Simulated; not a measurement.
The system is Te2Mo.

```
CELL_PARAMETERS angstrom
3.51820 0.00000 0.00000
-1.75910 3.04685 0.00000
0.00000 0.00000 13.97360
ATOMIC_POSITIONS crystal
Te 0.66667 0.33333 0.37900
Te 0.33333 0.66667 0.87900
Te 0.66667 0.33333 0.12100
Te 0.33333 0.66667 0.62100
Mo 0.66667 0.33333 0.75000
Mo 0.33333 0.66667 0.25000
```

* Program: an electronic-structure code
* Task: relaxation of cell and atoms
* Functional: rPW86-PBE
* Potentials or basis: built-in PAW
* Cutoff: 420 eV (not typed: the program's choice for these potentials)
* k mesh: 9 × 9 × 2
* Occupations: fermi-dirac, width 0.05 eV
* Spin: no spin polarisation

At the start: volume 24.96 Å³/atom.

Where does the relaxation end?

It ends after 8 steps and the volume is 29.51 Å³/atom (+18.2 %); space group P6_3/mmc (No. 194, to 0.05 Å).

Step by step:
```tsv
step	energy change (eV)	largest force (eV/Å)	volume (Å³)
1	0.0000	0.6089	149.79
2	-0.2256	0.9067	170.67
3	-0.2639	0.7338	180.56
4	-0.4083	0.0714	173.85
5	-0.4120	0.0024	174.76
6	-0.4128	0.0183	176.07
7	-0.4129	0.0010	177.06
8	-0.4216	0.0010	177.06
```

Final structure:
```
Te Mo
1.0
     3.65057    0.00000    0.00000
    -1.82528    3.16148    0.00000
     0.00000    0.00000   15.34144
Te Mo
4 2
Direct
  0.66667 0.33333 0.36834
  0.33333 0.66667 0.86834
  0.66667 0.33333 0.13166
  0.33333 0.66667 0.63166
  0.66667 0.33333 0.75000
  0.33333 0.66667 0.25000
```

Caveat: the volume moved by over 15 %; the plane-wave basis is chosen anew once the cell has moved, so the energies of steps on either side of that aren't comparable; the volume moved by +18 % from the deposited cell, more than functionals usually miss; the PAW data sets come from PBE, with cores solved anew for the run's functional, which leaves a small shift of forces and pressure.

Run time: the rPW86-PBE cell relaxation behind this (6 atoms in its input) took 91 s of wall time on 2 threads of Intel Xeon at 2.5 GHz (Skylake/Cascade Lake), with a peak memory of 0.59 GiB. Command: `dft run input.yaml --threads 2 --pin off --max-ram 5120MiB --backend cpu --events-out ev --progress --plain --runs-dir out`. The host was shared, and the program was a development build.
